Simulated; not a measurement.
LaNbO₄

The computed numbers are results of PBE, scalar-relativistic (no spin polarisation) in a plane-wave PAW code at 420 eV, Γ-centred 6×6×6 mesh, 0.05 eV Gaussian smearing. The datasets are the program's generated set soft_2.

```
CELL_PARAMETERS angstrom
3.83746 -5.86988 -0.13221
3.83746 5.86988 -0.13221
-3.70215 0.00000 3.97249
ATOMIC_POSITIONS crystal
La 0.62504 0.37496 0.75000
La 0.37496 0.62504 0.25000
Nb 0.12478 0.87522 0.75000
Nb 0.87522 0.12478 0.25000
O 0.36785 0.94800 0.66220
O 0.05200 0.63215 0.83780
O 0.63215 0.05200 0.33780
O 0.94800 0.36785 0.16220
O 0.28566 0.20581 0.15409
O 0.79419 0.71434 0.34591
O 0.71434 0.79419 0.84591
O 0.20581 0.28566 0.65409
```

The chain of runs began from a cell as deposited in COD, expanded in volume.

The cell has space group I4_1/a (read at 0.01 Å). In it the stress is 0.00, 0.00, 0.00, 0.00, -0.01, 0.00 GPa and the largest force component 0.000 eV/Å. Each change below starts from this cell, without further relaxation. Stress is in GPa, positive in compression, in the order xx, yy, zz, yz, xz, xy; energies are counted from the cell above.

Q: What happens when atom 3 (Nb) is moved by 0.20 Å along x?

A: The energy changes by 776.5 meV per cell, and the force on it along the shift is -7.949 eV/Å (−F/u = 39.74 eV/Å²). Stress: 2.34, 1.63, 0.43, 2.98, -0.89, -5.05. The gap on the mesh goes from 4.15 eV to 3.80 eV.
```
atom  Fx (eV/Å)      Fy      Fz
 La1      1.230   0.036   0.204
 La2      0.316  -0.075  -0.437
 Nb3     -7.949   2.198   0.193
 Nb4     -0.051  -0.021  -0.016
  O5      3.970  -2.619  -0.895
  O6      1.482   0.629  -0.167
  O7      0.024   0.050  -0.143
  O8     -0.018  -0.042  -0.108
  O9      0.617   0.352   0.617
 O10      0.626  -0.404   0.390
 O11     -0.103   0.436   0.153
 O12     -0.145  -0.541   0.210
```
In a harmonic crystal the energy would rise by −½F·u = ½ × 39.74 × 0.20² eV = 794.9 meV, which matches.

Q: One atom was moved along a Cartesian axis, and these forces appeared. Which atom, and about how far?
```
atom  Fx (eV/Å)      Fy      Fz
 La1      0.019  -0.104   0.077
 La2     -0.013   0.044  -0.016
 Nb3      0.003  -0.066  -0.065
 Nb4      0.834   0.491  -0.152
  O5      0.130   0.018   0.148
  O6      0.051   0.022  -0.063
  O7      0.238  -0.113  -0.073
  O8     -1.237  -0.467   0.143
  O9     -0.015  -0.041  -0.010
 O10      0.027   0.003   0.011
 O11      0.047   0.109   0.228
 O12     -0.084   0.106  -0.229
```

A: Atom 8 (O) is moved by 0.08 Å along x; the energy changes by 51.2 meV per cell.

Q: What stress follows from an engineering strain of -1 % in zz, atoms carried along?

A: 0.99, 1.29, 3.17, 0.00, 0.08, 0.00 GPa; the energy changes by 17.2 meV per cell. The gap on the mesh goes from 4.15 eV to 4.17 eV.
| atom | Fx (eV/Å) | Fy | Fz |
| --- | --- | --- | --- |
| La1 | 0.000 | -0.083 | 0.000 |
| La2 | 0.000 | 0.083 | 0.000 |
| Nb3 | 0.000 | -0.357 | 0.000 |
| Nb4 | 0.000 | 0.357 | 0.000 |
| O5 | 0.064 | -0.005 | -0.012 |
| O6 | -0.064 | -0.005 | 0.012 |
| O7 | -0.064 | 0.005 | 0.012 |
| O8 | 0.064 | 0.005 | -0.012 |
| O9 | 0.044 | 0.161 | 0.199 |
| O10 | -0.044 | 0.161 | -0.199 |
| O11 | -0.044 | -0.161 | -0.199 |
| O12 | 0.044 | -0.161 | 0.199 |
The change of the stress over the strain gives a clamped-atom stiffness of about 318 GPa for this component, a secant value that lies under the elastic constant in tension and over it in compression, by several per cent for each per cent of strain.
In a harmonic crystal the energy would rise by V(½Cε² − σ₀ε), with σ₀ the stress of the unstrained cell, = 17.1 meV, which matches.

Q: What stress follows from an engineering strain of 3 % in zz, atoms carried along?

A: -2.74, -3.35, -8.24, 0.00, -0.16, 0.00 GPa; the energy changes by 139.0 meV per cell. The gap on the mesh goes from 4.15 eV to 3.88 eV.
```tsv
atom	Fx (eV/Å)	Fy	Fz
La1	0.000	0.222	0.000
La2	0.000	-0.222	0.000
Nb3	0.000	0.908	0.000
Nb4	0.000	-0.908	0.000
O5	-0.188	0.026	0.040
O6	0.188	0.026	-0.040
O7	0.188	-0.026	-0.040
O8	-0.188	-0.026	0.040
O9	-0.100	-0.387	-0.544
O10	0.100	-0.387	0.544
O11	0.100	0.387	0.544
O12	-0.100	0.387	-0.544
```
The change of the stress over the strain gives a clamped-atom stiffness of about 275 GPa for this component, a secant value that lies under the elastic constant in tension and over it in compression, by several per cent for each per cent of strain.
In a harmonic crystal the energy would rise by V(½Cε² − σ₀ε), with σ₀ the stress of the unstrained cell, = 133.8 meV, close to the run's value; the rest has the sign of the anharmonic part, which a secant stiffness overstates.

Q: All atoms and the cell are disturbed at random:
```
CELL_PARAMETERS angstrom
3.80668 -5.80661 -0.14877
3.96299 5.90871 -0.14509
-3.76277 -0.04805 3.98207
ATOMIC_POSITIONS crystal
La 0.62804 0.36957 0.75254
La 0.38305 0.64229 0.22177
Nb 0.11765 0.89220 0.74703
Nb 0.87947 0.13407 0.28065
O 0.36361 0.94703 0.65521
O 0.05968 0.61858 0.84991
O 0.63121 0.05657 0.34036
O 0.94647 0.38160 0.14732
O 0.27040 0.17729 0.13676
O 0.79712 0.72278 0.34432
O 0.71168 0.77781 0.85971
O 0.21162 0.28018 0.66443
```
Give the energy change, the stress and the forces.

A: 2223.8 meV per cell; stress -3.88, 0.85, 7.79, 0.78, 3.58, -5.42 GPa. The gap on the mesh goes from 4.15 eV to 3.23 eV.
| atom | Fx (eV/Å) | Fy | Fz |
| --- | --- | --- | --- |
| La1 | 0.537 | -0.113 | 0.598 |
| La2 | -1.983 | 0.325 | 1.260 |
| Nb3 | -1.707 | -6.867 | -2.850 |
| Nb4 | 3.677 | -0.325 | -3.919 |
| O5 | -0.366 | 0.736 | 0.524 |
| O6 | 1.703 | 1.503 | -1.315 |
| O7 | -0.618 | 0.361 | 0.205 |
| O8 | -2.415 | -1.972 | 1.002 |
| O9 | 1.193 | 3.032 | 4.216 |
| O10 | -0.553 | 1.522 | -1.122 |
| O11 | 1.027 | 1.712 | 1.636 |
| O12 | -0.494 | 0.086 | -0.235 |

Kohn–Sham gaps of semilocal functionals lie under measured ones, often by a third or more. Spin–orbit coupling, which matters for such heavy elements, is left out.

The response is dominated by stiff, largely covalent Nb–O bonds within the NbO₄ tetrahedra. When Nb moves along x, O5 is pushed with 3.970 eV/Å ahead of it, while O6 behind is pulled with only 1.482 eV/Å. This is strong bond anharmonicity, but the twofold axis through Nb makes shifts of either sign equivalent, so the cubic terms cancel and the energy still looks harmonic.

The gap narrows in tension and widens slightly in compression, as expected for O 2p to Nb 4d excitation: longer bonds lower the antibonding Nb states.

The tetragonal scheelite cell is the high-temperature form; LaNbO₄ is monoclinic fergusonite at room temperature. The relaxation probably kept or reached the higher symmetry from its expanded starting cell, and vanishing forces and stress cannot tell a minimum from a saddle point. The zz strain lies in the tetragonal basal plane and includes the ferroelastic shear, so the forces it leaves on Nb and O suggest that internal relaxation would soften the clamped-atom stiffness appreciably.

Time and hardware: 6 timed runs behind this (PBE single point; inputs of 12 atoms) took 11 to 69 s of wall time each (median 35 s), on 4 threads of Arm Neoverse V1. Launch command: `dft run input.yaml --threads 4 --pin off --max-ram 8192MiB --backend cpu --events-out ev --progress --plain --runs-dir out`. The hosts were shared, so the times are rough. The program was a development build.
